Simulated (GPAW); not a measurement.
Runs of GPAW 26.7.0 on SiC. Symmetry: P6_3mc, No. 186, hexagonal system. Conventional cell: a = 3.076 Å, b = 3.076 Å, c = 10.071 Å, α = 90.00°, β = 90.00°, γ = 120.00°. Around Si (site symmetry 3m) lie 4 C at 1.88 to 1.89 Å. Si (site symmetry 3m) is surrounded by 4 C at 1.88 to 1.89 Å. C (site symmetry 3m) is surrounded by 4 Si at 1.88 to 1.89 Å. C (site symmetry 3m) is surrounded by 4 Si at 1.88 to 1.89 Å. The cell is a database's computed one.

| task | level | potentials or basis | cell | k mesh | cutoff (eV) | smearing | eigensolver | optimizer | fmax | max steps | band path | mesh quality | gap on the mesh (eV) | pressure (GPa) | V0 of scaled cells (Å³/atom) | relaxed volume (Å³/atom) | B0 (GPa) | largest force (eV/Å) |
| --- | --- | --- | --- | --- | --- | --- | --- | --- | --- | --- | --- | --- | --- | --- | --- | --- | --- | --- |
| relaxation of cell and atoms | BLYP | PAW data sets generated in the run's folder for this functional, pw | relaxed | 6 × 6 × 2 | 800 | fermi-dirac 0.05 eV | davidson | FIRE | 0.02 eV/Å | 40 | - | coarse | 2.51 | -0.2 | - | 10.78 | - | - |
| relaxation of cell and atoms | WC | PAW data sets generated in the run's folder for this functional, pw | relaxed | 6 × 6 × 2 | 800 | fermi-dirac 0.05 eV | - | LBFGS | 0.05 eV/Å | 60 | - | coarse | 2.14 | 0.0 | - | 10.38 | - | 0.01 |
| band structure | PW91 | PAW data sets generated in the run's folder for this functional, pw | as given | 6 × 6 × 2 | 800 | fermi-dirac 0.05 eV | - | - | - | - | GMKGALHA,LM,KH | coarse | 2.25 | 4.7 | - | - | - | - |
| band structure | rSCAN | GPAW PAW data sets (gpaw-data 1.2.1), pw | as given | 6 × 6 × 2 | 800 | fermi-dirac 0.05 eV | - | - | - | - | GMKGALHA,LM,KH | coarse | 2.62 | (b) | - | - | - | - |
| relaxation of cell and atoms | LDA | the program's PAW data sets (release 1.2.1) made for this functional, pw | relaxed | 6 × 6 × 2 | 800 | fermi-dirac 0.05 eV | - | LBFGS | 0.02 eV/Å | 100 | - | coarse | 2.18 | 0.0 | - | (c) | - | 0.01 |
| relaxation of cell and atoms | mBEEF | GPAW PAW data sets (gpaw-data 1.2.1), pw | relaxed | 6 × 6 × 2 | 800 | fermi-dirac 0.05 eV | - | LBFGS | 0.01 eV/Å | 60 | - | coarse | 2.70 | 0.0 | - | 10.33 | - | - |
| equation of state | LDA | JTH PAW 2.0, LDA, pw | as given | 6 × 6 × 2 | 800 | fermi-dirac 0.05 eV | - | - | - | - | - | coarse | - | - | (d) | - | 229 | - |
| optical spectrum | RPBE | the program's PAW data sets (release 1.2.1) made for this functional, pw | as given | 8 × 8 × 2 | 650 | fermi-dirac 0.001 eV | - | - | - | - | - | not flagged | (a) | - | - | - | - | - |
| equation of state | C09-vdW | GPAW PAW data sets (gpaw-data 1.2.1), pw | as given | 6 × 6 × 2 | 800 | fermi-dirac 0.05 eV | - | - | - | - | - | coarse | - | - | 10.48 | - | 219 | - |
| relaxation of cell and atoms | SCAN | GPAW PAW data sets (gpaw-data 1.2.1), pw | relaxed | 6 × 6 × 2 | 800 | fermi-dirac 0.05 eV | - | BFGS | 0.02 eV/Å | 40 | - | coarse | 2.58 | -0.1 | - | 10.36 | - | - |
| band structure | BEEF-vdW | GPAW PAW data sets (gpaw-data 1.2.1), pw | as given | 6 × 6 × 2 | 800 | fermi-dirac 0.05 eV | - | - | - | - | GMKGALHA,LM,KH | coarse | 2.42 | - | - | - | - | - |
| band structure | BLYP | PAW data sets generated in the run's folder for this functional, pw | as given | 6 × 6 × 2 | 800 | fermi-dirac 0.05 eV | davidson | - | - | - | GMKGALHA,LM,KH | coarse | 2.53 | 9.4 | - | - | - | 0.01 |

Alike in all rows: no spin polarisation.

Problem. Estimate the missing entries.

Solution. (a) 2.23; (b) 0.4; (c) 10.19; (d) 10.13.

Caveats: some runs use coarse meshes; the real-space grid changes only in steps as the cell moves (some runs); the PAW data sets were made with another functional, which shifts forces and pressure a little (some runs); the cell was scaled at fixed shape and fractional positions, which overstates the stiffness of a crystal with free parameters, most of all of layers and chains (some runs); the program truncates these outside data sets (some runs); the long-wavelength limit can be off by a per cent or two (some runs); an odd mesh through Γ misses points on the zone boundary, where band edges often lie (some runs); the forces don't sum to zero, a sign of grid noise (some runs).

Not every run made on this cell is shown here.

Run times: 12 timed runs behind this (inputs of 8 atoms) took 69 s to 14 min of wall time each (median 5.8 min), on one thread of various AMD EPYC, Arm Neoverse and Intel Xeon processors. For example: LDA cell relaxation, 69 s; PW91 band structure, 2.7 min; BEEF-vdW band structure, 4.3 min; rSCAN band structure, 6.9 min; SCAN cell relaxation, 8.5 min; mBEEF cell relaxation, 14 min. This isn't a like-for-like benchmark. The hosts were shared with other jobs.
